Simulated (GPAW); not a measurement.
The system is Ti.

```
Ti
1.0
     4.56737    0.00000    0.00000
    -2.28369    3.95546    0.00000
     0.00000    0.00000    2.82624
Ti
3
Direct
  0.66667 0.33333 0.50000
  0.33333 0.66667 0.50000
  0.00000 0.00000 0.00000
```

This isn't the form of Ti at room conditions, which is hcp.

| Quantity | Value |
| --- | --- |
| Program | GPAW 26.7.0 |
| Task | relaxation of cell and atoms |
| Functional | PBEsol |
| Dispersion | D3(BJ)+ATM |
| Potentials or basis | PAW data sets generated in the run's folder for this functional |
| Cutoff | 600 eV |
| Basis | pw |
| k mesh | 5 × 5 × 7 |
| Occupations | fermi-dirac, width 0.05 eV |
| Spin | no spin polarisation |

At the start: pressure -8.8 GPa; volume 17.02 Å³/atom.

How do energy, volume and symmetry change on relaxing?

Over 6 steps the energy falls by 30.7 meV/atom and the volume is 15.74 Å³/atom (-7.5 %); space group P6/mmm (No. 191, to 0.05 Å).

Step by step:
```tsv
step	energy change (eV)	largest force (eV/Å)	pressure (GPa)	volume (Å³)
1	0.0000	0.0000	-8.85	51.06
2	-0.0308	0.0000	-7.50	50.38
3	-0.0900	0.0000	0.54	47.02
4	-0.0914	0.0000	-0.01	47.22
5	-0.0916	0.0000	-0.05	47.23
6	-0.0920	0.0000	-0.08	47.23
```

Final structure:
```
Ti
1.0
     4.44023    0.00000    0.00000
    -2.22012    3.84536    0.00000
     0.00000    0.00000    2.76626
Ti
3
Direct
  0.66667 0.33333 0.50000
  0.33333 0.66667 0.50000
  0.00000 0.00000 0.00000
```

Caveat: the real-space grid changes only in steps as the cell moves; pairwise dispersion overbinds metals, which lowers pressure and volume.

Timing: the GPAW run behind this (3 atoms in its input) took 75 s of wall time on one thread of Intel Xeon 6975P-C (Granite Rapids). The host was shared, so the time is rough.
